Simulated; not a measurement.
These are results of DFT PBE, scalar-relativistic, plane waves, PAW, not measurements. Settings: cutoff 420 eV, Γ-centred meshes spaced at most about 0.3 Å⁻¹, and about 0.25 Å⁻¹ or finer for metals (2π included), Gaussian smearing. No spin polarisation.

Each guess is relaxed in cell and atoms at zero pressure, on a coarse mesh first where it starts far from rest and then on a converged one. The steps can't lower the symmetry of the start, but it can rise. Energies are static (0 K, no zero-point motion).

Two unrelaxed guesses for Li2SiS3:

A.

```
Li Si S
1.0
     3.12057    0.00000    0.00000
    -1.56029    2.70249    0.00000
     0.00000    0.00000    7.63610
Li Si S
2 1 3
Direct
  0.66667 0.33333 0.19292
  0.33333 0.66667 0.80708
  0.00000 0.00000 0.50000
  0.00000 0.00000 0.00000
  0.33333 0.66667 0.38584
  0.66667 0.33333 0.61416
```

B.

```
Li Si S
1.0
     6.08505    0.00000    0.00000
    -3.04252    5.26981    0.00000
     0.00000    0.00000    3.36171
Li Si S
2 1 3
Cartesian
  0.0000 3.5132 0.0000
  3.0426 1.7566 0.0000
  0.0000 0.0000 0.0000
  3.0425 0.0000 1.6809
  1.5213 2.6349 1.6809
  -1.5213 2.6349 1.6809
```

Question: Do they relax into the same structure? If not, which is lower?

Answer: No. A ends lower, by 0.82 eV/atom. A: P-3m1 at 10.7 Å³/atom → P-3m1 at 16.9 Å³/atom; B: P6/mmm at 18.0 Å³/atom → P6/mmm at 16.6 Å³/atom. The shortest distance is 2.32 Å (Li–S) in the end of A and 2.45 Å (Li–S) in the end of B. End of A. Conventional cell: a = 3.447 Å, c = 9.862 Å. Around Li lie 3 S at 2.32 Å; around Si lie 6 S at 2.38 Å; around S on a site of symmetry -3m lie 6 Li at 2.32 Å; 1 more site not described. End of B. Conventional cell: a = 5.590 Å, c = 3.684 Å. Li has 6 S at 2.45 Å, 3 Li at 3.23 Å and 3 Si at 3.23 Å; Si has 6 Li at 3.23 Å, 12 S at 3.35 Å and 2 Si at 3.68 Å; S is surrounded by 4 Li at 2.45 Å, 4 S at 2.79 Å and 4 Si at 3.35 Å.

Ends held by symmetry can be saddle points. Neither end is the lowest form computed: that has space group Cmc2_1 (No. 36), is reached from a Materials Project cell and lies 277 meV/atom below the better end. Weakly bound directions are ill-defined at this level, which has no dispersion term (P-3m1), and this can change margins and order among such cells. Some types were kept out of the candidates beforehand, so the set may lack a known form.
